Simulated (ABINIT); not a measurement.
The system is AlAs.

```
As Al
1.0
     0.00000    2.83040    2.83040
     2.83040    0.00000    2.83040
     2.83040    2.83040    0.00000
As Al
1 1
Direct
  0.75000 0.75000 0.75000
  0.00000 0.00000 0.00000
```

Base run:

| Item | Value |
| --- | --- |
| Program | ABINIT 10.8.3 (patched build) |
| Functional | PW91 |
| Potentials or basis | JTH PAW PBE v2.0 sp |
| Cutoff | 544 eV |
| k mesh | 8 × 8 × 8 |
| Occupations | fermi-dirac, width 0.05 eV |
| Spin | no spin polarisation |

Its results: band gap on the k mesh 1.45 eV, indirect (least direct gap 2.03 eV); pressure 2.5 GPa.

Problem. The run is repeated on the same cell with these changes: functional from PW91 to rPW86PBE. What comes out?

Solution. Band gap on the k mesh 1.57 eV, indirect (least direct gap 2.01 eV); pressure 4.8 GPa.

Caveats: the PAW data sets were made with another functional, which shifts forces and pressure a little; this set keeps more shells in the core, which shifts pressures and gaps.

Wall times with 2 atoms in the input: rPW86PBE band structure, 18 s on one thread of AMD EPYC 9R45 (Zen 5); PW91 band structure, 29 s on one thread of Arm Neoverse V1. Launch command: `abinit run.abi > log 2>&1`. This isn't a like-for-like benchmark. The hosts were shared, so the times are rough.
